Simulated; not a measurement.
# NiTe (P6_3/mmc): equation of state

The task here is to estimate one member of a computed series from the others.

Method: DFT PBE, scalar-relativistic, plane waves, PAW.

Spin polarisation is switched off on purpose; where the compound carries moments, volume, stiffness and gap are then not the real material's.

## The starting structure

The structure is hexagonal, space group P6_3/mmc (No. 194). The conventional cell has a = 4.029 Å, b = 4.029 Å, c = 5.288 Å, α = 90.00°, β = 90.00°, γ = 120.00°. Around Ni (site symmetry -3m) lie 2 Ni at 2.64 Å and 6 Te at 2.68 Å. Te (site symmetry -6m2) has 6 Ni at 2.68 Å as nearest neighbours.

As a file:

```cif
data_structure
_symmetry_space_group_name_H-M 'P 1'
_symmetry_Int_Tables_number 1
_cell_length_a 4.0291
_cell_length_b 4.0291
_cell_length_c 5.2884
_cell_angle_alpha 90.000
_cell_angle_beta 90.000
_cell_angle_gamma 120.000
_cell_volume 74.35
loop_
_atom_site_label
_atom_site_type_symbol
_atom_site_fract_x
_atom_site_fract_y
_atom_site_fract_z
_atom_site_occupancy
Ni1 Ni 0.00000 0.00000 0.00000 1
Ni2 Ni 0.00000 0.00000 0.50000 1
Te1 Te 0.33333 0.66667 0.25000 1
Te2 Te 0.66667 0.33333 0.75000 1
```

An earlier run at PBE left this cell at 18.587 Å³/atom and 0.00 GPa (10×10×6 mesh).

Volume factors to run: 0.980, 1.020, 0.960, 1.040.

Set-up of the first run:

input.yaml

```yaml
crystal:
  lattice:
    - [4.0020838745, 0.0, 0.0]
    - [-2.0010419372, 3.4659063034, 0.0]
    - [0.0, 0.0, 5.2528580378]
  atoms:
    - { symbol: Ni, position: [0.0, 0.0, 0.0] }
    - { symbol: Ni, position: [0.0, 0.0, 0.5] }
    - { symbol: Te, position: [0.3333333333, 0.6666666667, 0.25] }
    - { symbol: Te, position: [0.6666666667, 0.3333333333, 0.75] }
basis:
  ecutwfc: 420
  ecutrho_ratio: 4
kpoints:
  mp_grid: { grid: [10, 10, 6] }
hamiltonian:
  xc: pbe
scf:
  occupations: { method: gaussian, width: 0.05 }
output:
  forces: true
  stress: true
  eigenvalues: true
relax:
  f_tol: 0.01
  max_steps: 40
  cell: { stress_tol: 0.1, fix: [volume] }
```

Run with:

```console
$ dft run input.yaml --threads 1 --pin off --max-ram 2560MiB --backend cpu --events-out ev --progress --plain --runs-dir out
```

Steps of the session up to this table: At 0.980 of the relaxed volume; At 1.020 of the relaxed volume; Volume × 0.960; At 1.040 of the relaxed volume.

One table of the session follows, with a row left open; its other results are not shown here.

```
volume (Å³/atom)  energy (meV/atom)  pressure (GPa)
          17.844              10.00            4.53
          18.215                  ?               ?
          18.587               0.00            0.00
          18.959               2.25           -1.90
          19.331               8.64           -3.58
```

Estimate the missing values for volume (Å³/atom) = 18.215.

Worked estimate for «energy (meV/atom)». A straight line through the neighbours (17.844, 10.00) and (18.587, 0.00) gives 10.00 + (0.00 − 10.00) × (18.215 − 17.844) / (18.587 − 17.844) = 5.01; a parabola fitted to 3 rows on both sides gives 2.59.

The run gave: energy (meV/atom): 2.39; pressure (GPa): 2.13. In «energy (meV/atom)» the line misses by +2.62 and the parabola by +0.20.

volume (Å³/atom), energy (meV/atom) and a bar:
```
    17.84       10.0 ##############################
    18.22        2.4 #######
    18.59        0.0 
    18.96        2.2 #######
    19.33        8.6 ##########################
```

To keep in mind: Spin–orbit coupling is left out, though the cell holds Te; it can open a gap where p bands cross.

Time and hardware: 5 of the runs behind this (inputs of 4 atoms) took 27 to 64 s of wall time each (median 28 s), on one thread of Arm Neoverse V2. The hosts were shared, and the program was a development build.
